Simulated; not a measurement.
**Choice of functional: Ga**

```
Ga
1.0
    -1.38440    1.38440    2.31122
     1.38440   -1.38440    2.31122
     1.38440    1.38440   -2.31122
Ga
1
Direct
  0.00000 0.00000 0.00000
```

Structure from Materials Project entry mp-140 (possibly hypothetical), not relaxed further.

One fixed cell is solved with several functionals by full-potential LAPW, scalar-relativistically. A positive pressure means that the functional wants a larger cell.

The runs use a Γ-centred 18×18×18 k mesh, Fermi–Dirac smearing of 0.05 eV, basis error target 0.5 meV/atom, no spin polarisation.

```csv
setting,P (GPa),"lowest level at Γ above −25 eV, from the valence-band top or, without a gap, the Fermi level (eV)"
LDA,?,-15.10
PBEsol,?,-15.02
r²SCAN,0.59,-15.63
PBE,3.98,-15.06
```

(1) Fill in "P (GPa)" for the row "PBEsol".

(2) Give the missing entry: row "LDA", column "P (GPa)".

Answers

(1) 0.17.

(2) -1.87.

Timing: 4 timed runs behind this needed 26 to 38 s of wall time each, on one thread (processor not recorded). The program was a development build.
